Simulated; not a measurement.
## All-electron card of BaSn2

```
Ba Sn
1.0
     4.65200    0.00000    0.00000
    -2.32600    4.02875    0.00000
     0.00000    0.00000    5.54600
Ba Sn
1 2
Direct
  0.00000 0.00000 0.50000
  0.66667 0.33333 0.89694
  0.33333 0.66667 0.10306
```

Atoms are numbered in the order listed.

The conventional cell has a = 4.652 Å, b = 4.652 Å, c = 5.546 Å, α = 90.00°, β = 90.00°, γ = 120.00°. Around Ba (atom 1) lie 6 Sn at 3.47 Å. Sn (atom 2) is surrounded by 3 Sn at 2.92 Å.

Structure: COD 8102994, as refined from experiment and not relaxed.

No spin–orbit coupling, which matters for the heavy atoms here.

Levels of theory: DFT, LDA, all-electron LAPW, scalar-relativistic; DFT, LDA, PAW with the program's default frozen-core files, scalar-relativistic.

For LAPW: a Γ-centred 8×8×6 k mesh, Fermi–Dirac smearing of 0.08 eV, basis error target 0.5 meV/atom, no spin polarisation. PAW takes a cutoff of 420 eV at this cell (files made with PBE, cores remade for this functional). The runs share mesh, smearing and spin set-up. Values come from LAPW unless marked.

```json
{"Band gap": "none at this level of theory (metallic, semimetallic, or a small gap that the functional closes)", "Löwdin charges (with 0.37 e of the cell spilling out of the atomic basis, so their sizes and signs hang on that basis)": "Ba1 1.68, Sn2 -0.66 e", "Pressure at this cell": "-1.45 GPa", "Density of states at the Fermi level (0.2 eV bin)": "0.04 states/eV per cell", "Bader charges (from the PAW run)": "Ba1 +1.10, Sn2 -0.55 e", "Volume per atom": "34.65 Å³"}
```

(1) Predict this quantity. Stress xx, yy, zz (compression positive).

(2) Predict this quantity. Largest force.

## Answers

(1) -1.25, -1.25, -1.84 GPa.

(2) 0.00045 Ha/bohr on Sn2.

Of two timed runs behind this (inputs of 3 atoms), the shorter took 37 s of wall time and the longer 1.9 min, on one thread of Arm Neoverse V1. Launch command: `dft run input.yaml --threads 1 --pin off --max-ram 4096MiB --backend cpu --events-out ev --progress --plain --runs-dir out`. The hosts were shared with other jobs. The program was a development build.
